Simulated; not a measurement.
Theory: DFT PBE, scalar-relativistic, plane waves, PAW.

Plane waves to 420 eV, a k mesh through Γ of 10×10×6 on the computed 4-atom cell and Gaussian smearing (0.10 eV); no spin polarisation.

Structure with the computed forces (eV/Å) in the last three columns:

```xyz
4
Lattice="4.4414 -0.0794 0.0516 -2.2894 3.8067 0.0516 0.0670 0.1160 6.0412" Properties=species:S:1:pos:R:3:forces:R:3 pbc="T T T" pressure_GPa=-9.03
Sb    0.0384    2.5400    3.0722   -0.1500    0.0870    0.0000
Bi    0.0367   -0.0212    0.0000   -0.3430    0.1980    0.0000
Pt    2.1794    1.2852    4.5628    0.3510    0.0390   -0.4080
Pt    2.1957    1.3133    1.5816    0.1420   -0.3230    0.4080
```

Stress tensor (GPa, compression positive):

```
 -8.34   1.04  -0.67
  1.04  -7.13  -1.16
 -0.67  -1.16 -11.61
```

Spin–orbit coupling is left out, which can shift energies with elements as heavy as these.

Cost: the PBE single point behind this (4 atoms in its input) took 68 s of wall time on one thread (processor not recorded). The program was a development build.
